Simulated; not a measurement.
# SiO2 (Cristobalite) (P4_12_12): relaxation of cell and atoms with RPBE+D4

Aim: the relaxation of cell and atoms of SiO2 (Cristobalite) with RPBE+D4.

Program: an electronic-structure code. These are calculated values, not measurements. Logs are shortened: lines on timing, memory, paths and dates and some standing lists are left out, and cuts for length are marked.

### Step 1. Starting point

The structure is tetragonal, space group P4_12_12 (No. 92). Conventional cell: a = 4.982 Å, b = 4.982 Å, c = 6.963 Å, α = 90.00°, β = 90.00°, γ = 90.00°. Around Si (site symmetry 2) lie 4 O at 1.60 to 1.61 Å. O (site symmetry 1) is surrounded by 2 Si at 1.60 to 1.61 Å.

### Step 2. Relaxation of cell and atoms, RPBE+D4

Input file input.yaml:

```yaml
crystal:
  lattice:
    - [4.982, 0.0, 0.0]
    - [0.0, 4.982, 0.0]
    - [0.0, 0.0, 6.963]
  atoms:
    - { symbol: Si, position: [0.79897, 0.20103, 0.75] }
    - { symbol: Si, position: [0.70103, 0.70103, 0.5] }
    - { symbol: Si, position: [0.20103, 0.79897, 0.25] }
    - { symbol: Si, position: [0.29897, 0.29897, 0.0] }
    - { symbol: O, position: [0.10347, 0.23989, 0.82187] }
    - { symbol: O, position: [0.26011, 0.60347, 0.07187] }
    - { symbol: O, position: [0.89653, 0.76011, 0.32187] }
    - { symbol: O, position: [0.73989, 0.39653, 0.57187] }
    - { symbol: O, position: [0.60347, 0.26011, 0.92813] }
    - { symbol: O, position: [0.76011, 0.89653, 0.67813] }
    - { symbol: O, position: [0.39653, 0.73989, 0.42813] }
    - { symbol: O, position: [0.23989, 0.10347, 0.17813] }
hamiltonian:
  xc: rpbe
  pseudopotentials: { kind: paw }
  dispersion: d4
kpoints:
  mp_grid: { grid: [6, 6, 4] }
scf:
  occupations: { method: fermi_dirac, width: 0.05 }
output:
  forces: true
  stress: true
  eigenvalues: true
relax:
  f_tol: 0.01
  max_steps: 40
  cell: { stress_tol: 0.05 }
```

Potentials or basis: built-in PAW.

Command:

```bash
$ dft run input.yaml --threads 4 --pin off --max-ram 11264MiB --backend cpu --events-out ev --progress --plain --runs-dir out
```

Output:

```text
Warning: RAYON_NUM_THREADS=4 ignored (pool sized by the plan → 4); use --threads N
Engine: dft, aarch64-unknown-linux-gnu
Pseudopotentials: kind: paw
Pseudopotential: Si, paw, valence charge 4, recommended cutoff 420 eV (normal), Si.paw
Pseudopotential: O, paw, valence charge 6, recommended cutoff 420 eV (normal), O.paw
Functional definition: RPBE
  parameter kappa = 0.804
  parameter beta = 0.06672455060314922
  exchange = rpbe_x(kappa = kappa, mu = beta*pi^2/3)
  correlation = pbe_c(beta = beta)
Crystal: 12 atoms, lattice volume = 172.824 Å³
Basis set: ecut = 420 eV, 3387 PW (Γ), exchange–correlation on 72×72×96 points (8 copies of the dense FFT grid, shifted against one another)
Bands: 44, of which v1, the nominal top of the filled ones, is band 32 counted from 1 (31 counted from 0)
Symmetry: 8 space group operations
Space group: P41212 (ITA 92), of the structure as read, at distance tolerance 5.6e-5 Å
k-points: 30 of 144 (time reversal used)
Non-local potential: Si, projectors of the file, l = 0: 2, l = 1: 2, l = 2: 2
Non-local potential: O, projectors of the file, l = 0: 2, l = 1: 2, l = 2: 1
PAW form: soft (Blöchl's): semilocal exchange-correlation on the pseudo side does not see the compensation charge
PAW frozen core: Si, regenerated for the run's functional, and the local potential with it (the file was generated under x = pbe(κ = 0.804, μ = 0.2195149727645171), c = pbe(β = 0.06672455060314922))
PAW frozen core: O, regenerated for the run's functional, and the local potential with it (the file was generated under x = pbe(κ = 0.804, μ = 0.2195149727645171), c = pbe(β = 0.06672455060314922))
PAW one-centre angular grid: Si, 110 points (default); XC on 64 Gauss nodes
PAW one-centre angular grid: O, 110 points (default); XC on 64 Gauss nodes
Initial density: superposition of atomic densities (neutral atoms: chi_scale 0, normalization atom), corrected by the library's trained network
Initial wavefunctions: pseudopotential atomic-orbital guess
Functional: x = rpbe, c = pbe(β = 0.06672455060314922)
SCF iter   1: F=—  HF=-7126.502033 eV  |F-HF|=—  |Δ(HF+E_count)|=         —  Δρ=3.05e-3  dr2=1.38e-2  ethr=1.77e-3  ⟨swp⟩=6.9  Hψ=6993  notcnv=0  defer=40
preconditioner: auto → Resta (q_TF=auto, 2.312 Å⁻¹)  ε∞=2.8  [insulator: Δε(μ)=6.001 eV  Ē_g=17.018 eV  σ=0.050 eV  W_gap=1.00  n_scr=36 (ndim 8)  ℏωp=22.6 eV  f_vac=0.232  D(μ)=0.00/eV (n_scr^D=0)  ε∞_Penn≈2.8]
SCF iter   2: F=—  HF=-7126.502845 eV  |F-HF|=—  |Δ(HF+E_count)|=   8.13e-4  Δρ=1.61e-3  dr2=2.11e-3  ethr=2.15e-5  ⟨swp⟩=2.1  Hψ=2437  notcnv=0  defer=118
SCF iter   3: F=—  HF=-7126.503869 eV  |F-HF|=—  |Δ(HF+E_count)|=   1.02e-3  Δρ=4.88e-4  dr2=3.72e-4  ethr=3.30e-6  ⟨swp⟩=1.0  Hψ=1153  notcnv=0  defer=118
SCF iter   4: F=—  HF=-7126.503941 eV  |F-HF|=—  |Δ(HF+E_count)|=   7.16e-5  Δρ=7.77e-5  dr2=1.16e-5  ethr=5.81e-7  ⟨swp⟩=2.5  Hψ=2124  notcnv=0  defer=118
SCF iter   5: F=—  HF=-7126.504630 eV  |F-HF|=—  |Δ(HF+E_count)|=   6.89e-4  Δρ=1.30e-5  dr2=2.34e-7  ethr=1.82e-8  ⟨swp⟩=2.0  Hψ=2043  notcnv=0  defer=118
SCF iter   6: F=-7126.504630 eV  HF=-7126.504630 eV  |F-HF|=7.68e-9  |Δ(HF+E_count)|=   2.09e-8  Δρ=2.32e-6  dr2=6.59e-9  ethr=1.56e-10  ⟨swp⟩=12.4  Hψ=6835  notcnv=0
SCF 1 converged in 6 iterations: F = -7126.504630 eV  dr2 = 6.59e-9
relax step   1: F+E_penalty+E_count = -7126.50462969 eV  Δ(F+E_penalty+E_count) = +0.000e0 eV  max|allowed force component| = 4.820e-1 eV/Å  Δτ_max = 0.0000 Å  P = +6.003 GPa  Ω = 172.824 Å³  (6 SCF iters, dr2 threshold 1.00e-7 eV, accepted)
Crystal: 12 atoms, lattice volume = 174.794 Å³
Basis set: ecut = 420 eV, 3435 PW (Γ), exchange–correlation on 72×72×96 points (8 copies of the dense FFT grid, shifted against one another)
Initial density: handed on by an earlier stage of this run
Initial wavefunctions: those handed on with the density
iter 1 solved again at ethr=3.32e-5 eV; its pass at ethr=3.10e-3 eV (dr2=2.12e-2 eV) is discarded
SCF iter   1: F=—  HF=-7126.594239 eV  |F-HF|=—  |Δ(HF+E_count)|=         —  Δρ=3.62e-3  dr2=1.96e-2  ethr=3.32e-5  ⟨swp⟩=3.5  Hψ=5545  notcnv=0
preconditioner: auto → Resta (q_TF=auto, 2.308 Å⁻¹)  ε∞=2.8  [insulator: Δε(μ)=5.826 eV  Ē_g=16.817 eV  σ=0.050 eV  W_gap=1.00  n_scr=36 (ndim 8)  ℏωp=22.5 eV  f_vac=0.242  D(μ)=0.00/eV (n_scr^D=0)  ε∞_Penn≈2.8]
SCF iter   2: F=—  HF=-7126.588055 eV  |F-HF|=—  |Δ(HF+E_count)|=   6.18e-3  Δρ=1.21e-3  dr2=2.61e-3  ethr=3.06e-5  ⟨swp⟩=2.0  Hψ=2319  notcnv=0
[... 99 lines left out ...]
SCF iter   4: F=—  HF=-7126.739998 eV  |F-HF|=—  |Δ(HF+E_count)|=   2.30e-7  Δρ=1.14e-6  dr2=1.10e-9  ethr=1.08e-10  ⟨swp⟩=2.0  Hψ=2280  notcnv=0
SCF iter   5: F=-7126.739998 eV  HF=-7126.739998 eV  |F-HF|=1.64e-10  |Δ(HF+E_count)|=   2.58e-9  Δρ=2.37e-7  dr2=6.17e-11  ethr=1.00e-12  ⟨swp⟩=7.0  Hψ=5467  notcnv=0
SCF 10 converged in 5 iterations: F = -7126.739998 eV  dr2 = 6.17e-11
relax step  10: F+E_penalty+E_count = -7126.73999801 eV  Δ(F+E_penalty+E_count) = +7.389e-3 eV  max|allowed force component| = 2.546e-3 eV/Å  Δτ_max = 0.0000 Å  P = -0.035 GPa  Ω = 158.200 Å³  stress off target by 4.18e-2 GPa  SCF on the basis re-selected at this cell (its energy is not comparable with the rows above)  (5 SCF iters)
basis re-selected at this cell: Δ(F+E_penalty+E_count) = +7.389e-3 eV, ΔP = -0.056 GPa vs the last step (what re-selecting the basis moved, of the pressure what is left beyond the Pulay correction that the steps carried, after the strain that the cell walked since its last selection, with what the two solves' SCF thresholds leave and, on support functions, any second-order correction that the steps lacked; it is no measure of the basis error at this ecutwfc). This SCF's stress stands 4.18e-2 GPa from its target on what of the cell is left free (relax.cell.stress_tol is 5.00e-2 GPa) and its largest allowed force component is 2.55e-3 eV/Å (relax.f_tol is 1.00e-2 eV/Å): within both
SCF converged after 5 iterations
Free energy (F): -7126.739998 eV
Harris-Foulkes:  -7126.739998 eV  (|F-HF|=1.64e-10)
Internal energy: -7126.739998 eV  (E = F + TS)
E sigma→0 (E₀):  -7126.739998 eV
Fermi energy:    5.257677 eV
--- Per-component energies (eV) ---
  E_band       = -290.452122
  E_kinetic    = 1610.443457
  E_local      = -4062.578868  (includes V_loc(G=0)·N_el)
  E_nonlocal   = 470.412842
  E_hartree    = 1470.424221
  E_xc         = -821.575423
  E_vxc        = -950.502269  (∫ρ·V_xc dr)
  E_paw        = -3346.055429  (= ΣΔE_a)
  E_vpaw       = -299.095973  (= ΣTr[D̂ρ^β])
  E_aug_tail   = 0.020417  (compensation charges beyond the density's cutoff)
  E_ewald      = -2443.400127
  E_disp       = -4.167943  (pairwise vdW)
  E_core_change = -0.263143  (= ΣΔE_core)
  E_smearing   = -0.000000  (= −TS)
  E_closure    = -0.000000  (closes the sum)
  Σ components = -7126.739998   (vs F -7126.739998, Δ=0.00e0)
--- Forces (eV/Å), atoms counted from 1 ---
  atom   1  Si     0.00102130    -0.00102130    -0.00000000
  atom   2  Si    -0.00102130    -0.00102130     0.00000000
  atom   3  Si    -0.00102130     0.00102130    -0.00000000
  atom   4  Si     0.00102130     0.00102130     0.00000000
  atom   5  O      0.00095199     0.00085904    -0.00254637
  atom   6  O     -0.00085904     0.00095199    -0.00254637
  atom   7  O     -0.00095199    -0.00085904    -0.00254637
  atom   8  O      0.00085904    -0.00095199    -0.00254637
  atom   9  O      0.00095199    -0.00085904     0.00254637
  atom  10  O     -0.00085904    -0.00095199     0.00254637
  atom  11  O     -0.00095199     0.00085904     0.00254637
  atom  12  O      0.00085904     0.00095199     0.00254637
  max |Σ_I F_I| component: 6.72e-18 eV/Å
--- Stress (GPa, compression-positive) ---
       -0.041783       0.000000       0.000000
        0.000000      -0.041783       0.000000
        0.000000       0.000000      -0.020536
  P = ⅓ Tr σ = -0.0347 GPa (-0.347 kbar)
--- Band table (eV; the first three rows and the last of 30) ---
  k-point 0: bands = ["-17.1537", "-16.2261", "-16.2261", "-15.1161", "-15.0445", "-15.0445", "-15.0356", "-15.0321", "-6.7490", "-4.7517", "-4.7517", "-3.3598", "-3.1609", "-3.1609", "-2.6667", "-2.4708", "-0.7685", "-0.6882", "-0.6882", "-0.0283", "0.2495", "0.5412", "0.7298", "0.7805", "0.7805", "0.7875", "1.0778", "1.0778", "1.5204", "1.7914", "1.7914", "2.2919", "8.1554", "11.2341", "11.2341", "11.8922", "11.8922", "11.9471", "12.9719", "13.1018", "13.9817", "13.9817", "14.4055", "14.4627"]
  k-point 1: bands = ["-17.0865", "-16.5944", "-15.8335", "-15.2125", "-15.0471", "-15.0386", "-15.0384", "-15.0322", "-6.5820", "-5.4698", "-4.1069", "-3.4303", "-3.1686", "-3.0146", "-2.7911", "-2.5593", "-0.6793", "-0.6370", "-0.5721", "-0.0284", "0.2895", "0.5571", "0.6085", "0.6139", "0.7530", "0.8464", "0.9023", "1.4397", "1.5432", "1.5439", "1.8189", "2.1881", "8.5464", "10.6963", "11.2737", "11.8273", "11.9001", "12.5919", "12.6231", "13.5971", "13.6844", "13.7586", "14.0021", "14.3146"]
  k-point 2: bands = ["-16.8927", "-16.8927", "-15.4731", "-15.4731", "-15.0441", "-15.0441", "-15.0339", "-15.0339", "-6.1221", "-6.1221", "-3.6600", "-3.6600", "-3.0211", "-3.0211", "-2.7820", "-2.7820", "-0.5895", "-0.5895", "-0.2534", "-0.2534", "0.3856", "0.3856", "0.6371", "0.6371", "0.6735", "0.6735", "1.1799", "1.1799", "1.6036", "1.6036", "1.9277", "1.9277", "9.5232", "9.5232", "11.5974", "11.5974", "12.3814", "12.3814", "13.2845", "13.2845", "13.4673", "13.4673", "14.0941", "14.0941"]
  k-point 29: bands = ["-16.1724", "-16.1724", "-16.1724", "-16.1724", "-15.1451", "-15.1451", "-15.1451", "-15.1451", "-4.8522", "-4.8522", "-4.8522", "-4.8522", "-2.4583", "-2.4583", "-2.4583", "-2.4583", "-0.6506", "-0.6506", "-0.6506", "-0.6506", "0.0706", "0.0706", "0.0706", "0.0706", "1.0042", "1.0042", "1.0042", "1.0042", "1.8033", "1.8033", "1.8033", "1.8033", "11.5037", "11.5037", "11.5037", "11.5037", "12.2438", "12.2438", "12.2438", "12.2438", "12.8930", "12.8930", "12.8930", "12.8930"]
--- Relaxed structure (8 steps of the walk, 8 accepted, 2 SCFs on fresh bases) ---
  F+E_penalty+E_count = -7126.73999801 eV   max|allowed force component| = 2.546e-3 eV/Å   (the final SCF, on the basis selected at the relaxed cell)
  cell:  # Å, volume = 158.1999 Å³
    - [4.874265229012579, 8.612837749868134e-34, 9.033823452126069e-18]
    - [8.612837749868134e-34, 4.874265229012579, 1.0335056196557414e-33]
    - [1.2625955980962226e-17, 1.4444378941303738e-33, 6.658675501492746]
  atoms:
    - { symbol: Si, position: [0.818337026650539, 0.181662973349461, 0.7499999999999999] }
    - { symbol: Si, position: [0.6816629733494609, 0.6816629733494609, 0.5] }
    - { symbol: Si, position: [0.181662973349461, 0.818337026650539, 0.25] }
    - { symbol: Si, position: [0.3183370266505391, 0.3183370266505391, -9.427743629997606e-20] }
    - { symbol: O, position: [0.1414046082443608, 0.23082600920067625, 0.8020045269558379] }
    - { symbol: O, position: [0.26917399079932375, 0.6414046082443607, 0.0520045269558381] }
    - { symbol: O, position: [0.858595391755639, 0.7691739907993236, 0.3020045269558381] }
    - { symbol: O, position: [0.7308260092006764, 0.35859539175563926, 0.5520045269558381] }
    - { symbol: O, position: [0.6414046082443607, 0.26917399079932375, 0.947995473044162] }
    - { symbol: O, position: [0.7691739907993236, 0.858595391755639, 0.697995473044162] }
    - { symbol: O, position: [0.35859539175563926, 0.7308260092006764, 0.4479954730441618] }
    - { symbol: O, position: [0.23082600920067625, 0.1414046082443608, 0.1979954730441619] }
```

Run time: 71 s. Hardware: 4 threads of Arm Neoverse V1, shared host; peak memory 0.55 GiB.

What came out:

```yaml
Free_energy: -7126.7400 eV
Relaxed_volume: 13.18 Å³/atom
Relaxed_cell: a = 4.874 Å, b = 4.874 Å, c = 6.659 Å, α = 90.00°, β = 90.00°, γ = 90.00°
Space_group_after_relaxing_to_0.05_Å: P4_12_12 (No. 92)
Energy_gained_by_relaxing: 19.6 meV/atom
Ionic_steps: 10
Pressure_after_relaxing: 0.0 GPa
Band_gap_on_the_k_mesh: 5.86 eV, direct
```

Forces on the atoms (eV/Å):
```
Si   0.001 -0.001  0.000
Si  -0.001 -0.001  0.000
Si  -0.001  0.001  0.000
Si   0.001  0.001  0.000
O    0.001  0.001 -0.003
O   -0.001  0.001 -0.003
O   -0.001 -0.001 -0.003
O    0.001 -0.001 -0.003
O    0.001 -0.001  0.003
O   -0.001 -0.001  0.003
O   -0.001  0.001  0.003
O    0.001  0.001  0.003
```

The path:
| step | energy change (eV) | largest force (eV/Å) | volume (Å³) |
| --- | --- | --- | --- |
| 1 | 0.0000 | 0.5189 | 172.82 |
| 2 | -0.0831 | 0.3586 | 174.79 |
| 3 | -0.1373 | 0.1055 | 176.73 |
| 4 | -0.1536 | 0.0859 | 175.22 |
| 5 | -0.2513 | 0.1660 | 158.65 |
| 6 | -0.2566 | 0.0231 | 160.39 |
| 7 | -0.2560 | 0.0007 | 160.68 |
| 8 | -0.2327 | 0.0007 | 160.68 |
| 9 | -0.2428 | 0.0029 | 158.20 |
| 10 | -0.2354 | 0.0029 | 158.20 |

Final structure:
```
CELL_PARAMETERS angstrom
4.87427 0.00000 0.00000
0.00000 4.87427 0.00000
0.00000 0.00000 6.65868
ATOMIC_POSITIONS crystal
Si 0.81834 0.18166 0.75000
Si 0.68166 0.68166 0.50000
Si 0.18166 0.81834 0.25000
Si 0.31834 0.31834 0.00000
O 0.14140 0.23083 0.80200
O 0.26917 0.64140 0.05200
O 0.85860 0.76917 0.30200
O 0.73083 0.35860 0.55200
O 0.64140 0.26917 0.94800
O 0.76917 0.85860 0.69800
O 0.35860 0.73083 0.44800
O 0.23083 0.14140 0.19800
```

Caveat: the plane-wave basis is chosen anew once the cell has moved, so the energies of steps on either side of that aren't comparable; the pressure holds a Pulay correction of +0.5 GPa for the finite cutoff; the PAW data sets come from PBE, with cores solved anew for the run's functional, which leaves a small shift of forces and pressure.
